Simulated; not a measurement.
# V (P-1): notebook

Runs on V. Level: PBE. Tasks: single point.

All numbers are computed with an electronic-structure code; they aren't measurements. Logs are shortened: lines on timing, memory, paths and dates and some standing lists are left out, and cuts for length are marked.

### 1 The cell of the first run

The typed cell holds 1 atom: a = 2.764 Å, b = 2.587 Å, c = 2.694 Å, α = 57.81°, β = 58.52°, γ = 63.76°.

This isn't the form of V at room conditions, which is bcc.

### 2 Single point, PBE, collinear spin, ferromagnetic start (cell sheared at random, sigma 0.06, atoms nudged by 0.01 Å)

Contents of input.yaml:

```yaml
crystal:
  lattice:
    - [-0.07564863, 2.04812515, 1.85486184]
    - [1.90212924, 0.02633807, 1.75287514]
    - [1.8823854, 1.92639461, 0.04608192]
  atoms:
    - { symbol: V, position: [0.0, 0.0, 0.0], spin: 2.5 }
hamiltonian:
  xc: pbe
  pseudopotentials: { kind: paw }
magnetization:
  spin_polarized: true
  initial_magnetization: 2.5
  spin_locking: { lock_magnetization: hard }
kpoints:
  mp_grid: { grid: [10, 10, 10] }
scf:
  occupations: { method: fermi_dirac, width: 0.05 }
  lower_state_search: "off"
output:
  forces: true
  stress: true
  eigenvalues: true
  write_density: true
  write_potential: true
  elf: true
  volumetric_format: npy
```

Potentials or basis: built-in PAW.

Command:

```sh
$ dft run input.yaml --threads 2 --pin off --max-ram 5632MiB --backend cpu --events-out ev --progress --plain --runs-dir out
```

What it wrote:

```text
Warning: output.stress: scf.convergence.dr2_threshold = 1e-7 eV (the SCF's general default) is looser than the 1e-10 eV advised for a printed stress (1e-10 eV for each atom of the cell: 1). What an SCF threshold leaves in a stress goes as its square root, and in the free energy as the threshold itself, and one threshold admits the most on a small cell: of the crystals measured, under no hybrid functional and no lock of the moments, on runs that ended without the residual-converged pass, on stresses that held no estimate of that error, the worst erred by over 100 MPa in a component at 1e-7 eV an atom and by under 5 at 1e-10. Set scf.convergence.dr2_threshold to 1e-10 eV or tighter. The threshold is an SCF's pass mark: one that does not reach it within its budget of iterations ends unconverged, or closes short of it on a stop that the run arms, and scf.convergence.dr2_threshold's page says what that costs each kind of run
Warning: RAYON_NUM_THREADS=2 ignored (pool sized by the plan → 2); use --threads N
Engine: dft, aarch64-unknown-linux-gnu
Pseudopotentials: kind: paw
Pseudopotential: V, paw, valence charge 13, recommended cutoff 420 eV (normal), V.paw
Functional definition: PBE
  parameter kappa = 0.804
  parameter beta = 0.06672455060314922
  exchange = pbe_x(kappa = kappa, mu = beta*pi^2/3)
  correlation = pbe_c(beta = beta)
Crystal: 1 atoms, lattice volume = 13.539 Å³
Basis set: ecut = 420 eV, 275 PW (Γ), exchange–correlation on 40×36×40 points (8 copies of the dense FFT grid, shifted against one another)
Bands: 12, of which v1, the nominal top of the filled ones, is band 7 counted from 1 (6 counted from 0)
Symmetry: 2 space group operations
Space group: P-1 (ITA 2), of the structure as read, at distance tolerance 2.4e-5 Å
Magnetic group: BNS 2.4 (UNI 4), of the structure as read, at distance tolerance 2.4e-5 Å
k-points: 504 of 1000
Non-local potential: V, projectors of the file, l = 0: 3, l = 1: 2, l = 2: 3, l = 3: 1
PAW form: soft (Blöchl's): semilocal exchange-correlation on the pseudo side does not see the compensation charge
PAW one-centre angular grid: V, 590 points (default); XC on 64 Gauss nodes
Initial density: superposition of atomic densities (chi_scale 0.1, normalization cell)
Starting moments: Σ|m| = 2.5 μB on 1 of 1 site
Initial wavefunctions: pseudopotential atomic-orbital guess
Functional: x = pbe(κ = 0.804, μ = 0.2195149727645171), c = pbe(β = 0.06672455060314922)
iter 1 solved again at ethr=1.19e-3 eV; its pass at ethr=3.10e-3 eV (dr2=1.55e-1 eV) is discarded
SCF iter   1: F=—  HF=-2911.024155 eV  |F-HF|=—  |Δ(HF+E_count)|=         —  Δρ=7.20e-2 (↑7.20e-2 ↓4.19e-2)  dr2=1.55e-1  dr2_m=3.92e-1  M=2.500 μB ∫|m|=2.500 μB  β_m=0.30  ethr=1.19e-3  ⟨swp⟩=1.0  Hψ=76567  notcnv=0
preconditioner: auto → none  [metal: Δε(μ)=0.010 eV  Ē_g=9.374 eV  σ=0.050 eV  W_gap=0.05  n_scr=0 (ndim 8)  ℏωp=22.6 eV  f_vac=0.000  D(μ)=1.32/eV (n_scr^D=14)]
SCF iter   2: F=—  HF=-2911.081690 eV  |F-HF|=—  |Δ(HF+E_count)|=   5.75e-2  Δρ=4.11e-2 (↑4.11e-2 ↓3.69e-2)  dr2=1.47e-2  dr2_m=1.85e-1  M=2.500 μB ∫|m|=2.500 μB  β_m=0.53  ethr=1.19e-3  ⟨swp⟩=2.7  Hψ=21168  notcnv=0  defer=3
SCF iter   3: F=—  HF=-2911.194214 eV  |F-HF|=—  |Δ(HF+E_count)|=   1.13e-1  Δρ=1.88e-2 (↑1.88e-2 ↓7.90e-3)  dr2=1.54e-2  dr2_m=2.17e-2  M=2.500 μB ∫|m|=2.500 μB  β_m=0.53  ethr=1.13e-4  ⟨swp⟩=2.1  Hψ=24721  notcnv=0  defer=4
SCF iter   4: F=—  HF=-2911.198675 eV  |F-HF|=—  |Δ(HF+E_count)|=   4.46e-3  Δρ=1.26e-3 (↑8.02e-4 ↓1.26e-3)  dr2=8.41e-5  dr2_m=1.13e-4  M=2.500 μB ∫|m|=2.500 μB  β_m=0.74  ethr=1.13e-4  ⟨swp⟩=2.2  Hψ=22851  notcnv=0  defer=8
SCF iter   5: F=—  HF=-2911.198962 eV  |F-HF|=—  |Δ(HF+E_count)|=   2.87e-4  Δρ=3.13e-4 (↑3.13e-4 ↓2.60e-4)  dr2=1.60e-5  dr2_m=5.91e-6  M=2.500 μB ∫|m|=2.500 μB  β_m=0.78  ethr=6.47e-7  ⟨swp⟩=2.1  Hψ=18818  notcnv=0  defer=8
SCF iter   6: F=—  HF=-2911.198977 eV  |F-HF|=—  |Δ(HF+E_count)|=   1.49e-5  Δρ=9.67e-5 (↑9.67e-5 ↓9.22e-5)  dr2=4.59e-7  dr2_m=9.74e-7  M=2.500 μB ∫|m|=2.500 μB  β_m=0.89  ethr=1.23e-7  ⟨swp⟩=2.7  Hψ=17632  notcnv=0  defer=8
iter 7 did not close the SCF: its close was put off for a magnetic moment that had not settled (scf_convergence_deferred on its scf_iter line)
SCF iter   7: F=-2911.198981 eV  HF=-2911.198981 eV  |F-HF|=2.56e-9  |Δ(HF+E_count)|=   3.62e-6  Δρ=2.61e-5 (↑2.61e-5 ↓1.81e-5)  dr2=8.61e-8  dr2_m=3.31e-8  M=2.500 μB ∫|m|=2.500 μB  β_m=0.92  ethr=7.69e-10  ⟨swp⟩=8.0  Hψ=69198  notcnv=0
SCF iter   8: F=-2911.198981 eV  HF=-2911.198981 eV  |F-HF|=3.13e-9  |Δ(HF+E_count)|=   7.32e-8  Δρ=8.56e-6 (↑8.56e-6 ↓3.85e-6)  dr2=7.55e-9  dr2_m=2.25e-9  M=2.500 μB ∫|m|=2.500 μB  ethr=6.63e-10  ⟨swp⟩=4.0  Hψ=52984  notcnv=0
SCF 1 converged in 8 iterations: F = -2911.198981 eV  dr2 = 7.55e-9
SCF converged after 8 iterations
Stability checked in part: among states of this total moment the steps that led to this state did not find it unstable. No probe was made; neither looks for a lower state of another moment (fixed_total_moment; see scf.lower_state_search)
Magnetization: 2.5000 μB (7.7500 up, 5.2500 down)
Absolute magnetization: 2.5000 μB (∫|ρ↑−ρ↓|)
Spin contamination: 0.0007 ħ² per cell (⟨S²⟩ above its minimum at these occupations)
Per-site moments (μB) at R_I (Å): [(1.966982750050148, 1.0535921680290048)]
Free energy (F): -2911.198981 eV
Harris-Foulkes:  -2911.198981 eV  (|F-HF|=3.13e-9)
Internal energy: -2911.187127 eV  (E = F + TS)
E sigma→0 (E₀):  -2911.193054 eV
Entropy (-TS):   -0.011854 eV (-11.854 meV/atom)
Fermi energy:    17.135837 (↑ 18.013699, ↓ 16.257975) eV
--- Per-component energies (eV) ---
  E_band       = -138.791440
  E_kinetic    = 338.651569
  E_local      = -909.744820  (includes V_loc(G=0)·N_el)
  E_nonlocal   = -41.984569
  E_hartree    = 420.650974
  E_xc         = -130.703638
  E_vxc        = -165.758168  (∫ρ·V_xc dr)
  E_paw        = -1115.132264  (= ΣΔE_a)
  E_vpaw       = -201.255036  (= ΣTr[D̂ρ^β])
  E_aug_tail   = 0.000271  (compensation charges beyond the density's cutoff)
  E_ewald      = -1472.924649
  E_smearing   = -0.011854  (= −TS)
  E_closure    = 0.000000  (closes the sum)
  Σ components = -2911.198981   (vs F -2911.198981, Δ=0.00e0)
--- Forces (eV/Å), atoms counted from 1 ---
  atom   1  V      0.00000000     0.00000000     0.00000000
  max |Σ_I F_I| component: 0.00e0 eV/Å
--- Stress (GPa, compression-positive) ---
       29.188746       5.893273       4.706381
        5.893272      26.695002     -11.329190
        4.706378     -11.329199      35.193670
  P = ⅓ Tr σ = 30.3591 GPa (303.591 kbar)
--- Band table (eV; the first three rows and the last of 1008) ---
  k-point 0 ↑: bands = ["-47.5350", "-20.9423", "-20.8375", "-20.7996", "9.1985", "15.7129", "16.3277", "17.2193", "17.9448", "18.8357", "33.6911", "37.3714"]
  k-point 1 ↑: bands = ["-47.5138", "-20.9665", "-20.8980", "-20.8454", "9.6045", "15.8717", "16.3202", "17.1960", "17.8183", "18.6855", "34.0312", "37.4446"]
  k-point 2 ↑: bands = ["-47.4579", "-21.1822", "-20.9850", "-20.8796", "10.7019", "15.9560", "16.1651", "17.4276", "17.7848", "18.4479", "33.7339", "34.5908"]
  k-point 503 ↓: bands = ["-45.4226", "-19.8891", "-19.1316", "-18.9975", "14.5423", "17.4112", "18.4621", "19.0183", "21.2019", "21.7362", "27.4146", "34.1431"]
```

Wall time 10 s (2 threads of Arm Neoverse V1, shared host); peak memory 0.42 GiB.

What came out:

- Free energy: -2911.1990 eV
- Pressure: 30.4 GPa
- Net moment: 2.50 μB per cell
- Absolute moment: 2.50 μB per cell
- Site moments: V +1.97 μB

Caveat: the pressure on the cell as given is tens of GPa; the total moment is fixed, so each spin has its own Fermi level; the thresholds are loose for stress.

### 3 Single point, PBE, collinear spin, ferromagnetic start (cell sheared at random, sigma 0.06, atoms nudged by 0.01 Å)

Edit input.yaml of step 2 so:

```diff
@@ -6,3 +6,3 @@
   atoms:
-    - { symbol: V, position: [0.0, 0.0, 0.0], spin: 2.5 }
+    - { symbol: V, position: [0.0, 0.0, 0.0], spin: 3.0 }
 hamiltonian:
@@ -12,3 +12,3 @@
   spin_polarized: true
-  initial_magnetization: 2.5
+  initial_magnetization: 3.0
   spin_locking: { lock_magnetization: hard }
@@ -23,5 +23 @@
   eigenvalues: true
-  write_density: true
-  write_potential: true
-  elf: true
-  volumetric_format: npy
```

Potentials or basis: built-in PAW.

Command:

```sh
$ dft run input.yaml --threads 2 --pin off --max-ram 5632MiB --backend cpu --events-out ev --progress --plain --runs-dir out
```

It took 8.9 s on 2 threads of Arm Neoverse V1, shared host; peak memory 0.41 GiB.

It converged, with:

| Property | Result |
| --- | --- |
| Free energy | -2910.7025 eV |
| Pressure | 42.6 GPa |
| Net moment | 3.00 μB per cell |
| Absolute moment | 3.00 μB per cell |
| Site moments | V +2.35 μB |

Stress tensor (GPa, compression positive):
```
 40.54   5.92   5.69
  5.92  38.78 -12.69
  5.69 -12.69  48.43
```

Caveat: the pressure on the cell as given is tens of GPa; the total moment is fixed, so each spin has its own Fermi level; the thresholds are loose for stress.

### 4 Single point, PBE, collinear spin, ferromagnetic start (cell sheared at random, sigma 0.06, atoms nudged by 0.01 Å)

Edit input.yaml of step 3 so:

```diff
@@ -6,3 +6,3 @@
   atoms:
-    - { symbol: V, position: [0.0, 0.0, 0.0], spin: 3.0 }
+    - { symbol: V, position: [0.0, 0.0, 0.0], spin: 4.0 }
 hamiltonian:
@@ -12,3 +12,3 @@
   spin_polarized: true
-  initial_magnetization: 3.0
+  initial_magnetization: 4.0
   spin_locking: { lock_magnetization: hard }
@@ -23 +23,5 @@
   eigenvalues: true
+  write_density: true
+  write_potential: true
+  elf: true
+  volumetric_format: npy
```

Command:

```sh
$ dft run input.yaml --threads 2 --pin off --max-ram 5632MiB --backend cpu --events-out ev --progress --plain --runs-dir out
```

It took 10 s on 2 threads of Arm Neoverse V1, shared host; peak memory 0.43 GiB.

The run converged. Its results:

```yaml
Free_energy: -2909.2789 eV
Pressure: 70.0 GPa
Net_moment: 4.00 μB per cell
Absolute_moment: 4.00 μB per cell
Site_moments: V +3.05 μB
```

Stress tensor (GPa, compression positive):
```
 66.84   6.41   6.85
  6.41  64.16 -15.33
  6.85 -15.33  79.05
```

Caveat: the pressure on the cell as given is tens of GPa; the total moment is fixed, so each spin has its own Fermi level; the thresholds are loose for stress.

### 5 Summary

```tsv
fixed moment (μB)	pressure (GPa)	moment (μB)
2.5	30.4	2.50
3.0	42.6	3.00
4.0	70.0	4.00
```

Alike in all rows: task single point; level PBE; potentials or basis built-in PAW; spin collinear, ferromagnetic start; cell sheared at random, sigma 0.06, atoms nudged by 0.01 Å; k mesh 10 × 10 × 10; cutoff (eV) 420; smearing fermi-dirac 0.05 eV.

Caveats: the pressure on the cell as given is tens of GPa; the total moment is fixed, so each spin has its own Fermi level; the thresholds are loose for stress.

Absolute energies hang on the potentials; compare differences alone.
